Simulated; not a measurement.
**NiO$_{2}$ (P-3m1), an elastic constant from a strain scan**

All numbers below come from DFT PBEsol, scalar-relativistic, plane waves, PAW. The runs took a 420 eV cutoff, a Γ-centred 12×12×6 mesh and Gaussian smearing (0.05 eV). No spin polarisation. A magnetic state may lie lower. Energies are free energies at this smearing, counted from the undisturbed cell; pressure is positive in compression.

Zero of the scan (relaxed at this level; it needn't be the usual structure):

```
CELL_PARAMETERS angstrom
2.78453 0.00000 0.00000
-1.39226 2.41147 0.00000
0.00000 0.00000 4.87891
ATOMIC_POSITIONS crystal
Ni 0.00000 0.00000 0.50000
O 0.66667 0.33333 0.69121
O 0.33333 0.66667 0.30879
```

The cell holds layers and no dispersion correction was added, so their binding is poorly described.

The cell is strained by ε times the Voigt pattern (0, 0, 0, 1, 0, 0) (xx, yy, zz, yz, xz, xy; engineering shear) with fractional coordinates fixed. The cell holds 3 atoms in V0 = 32.76 Å³. The stress column is τ = (1/V0) dE/dε, got from the stress tensor σ (compression positive) at each point as −det(1 + εP) σ : P(1 + εP)⁻¹, with P the pattern as a tensor.

| ε | ΔE (meV/atom) | τ (GPa) |
| --- | --- | --- |
| -0.0150 | 0.933 | -1.838 |
| -0.0100 | 0.415 | -1.231 |
| -0.0050 | 0.089 | -0.618 |
| 0.0000 | 0.000 | 0.000 |
| 0.0050 | 0.086 | 0.622 |
| 0.0100 | 0.418 | 1.249 |
| 0.0150 | 0.948 | 1.880 |
| 0.0175 | 1.295 | 2.197 |
| 0.0200 | ? | ? |

Which combination of elastic constants does this scan measure, and how large is it?

For small ε, τ = τ0 + Kε with K = pᵀCp, which for this pattern is C44 in the Cartesian frame shown. The parabola through τ at ε = -0.0050, 0 and 0.0050 has slope K = 124 GPa at zero. The energies per cell, E = NΔE, of the wider pair ε = ±0.0150 give K = 2[E(ε₊)/ε₊ − E(ε₋)/ε₋]/[(ε₊ − ε₋)V0] = 123 GPa, in agreement. These are clamped-ion values.

Predict the withheld row at ε = 0.0200 from the harmonic law, and compare.

ΔE = V0(τ0 ε + Kε²/2)/N = 1.690 meV/atom and τ = 2.48 GPa. The calculation gives 1.692 meV/atom and 2.52 GPa, a miss of 0.01 meV/atom at most, so the harmonic law still holds here.

Forces appear on the atoms along this scan, and letting them relax would lower the energy and soften the response.

Cost: 10 runs of about 0.75 core-minutes in all, on Intel Xeon 6975P-C (Granite Rapids) (shared hosts).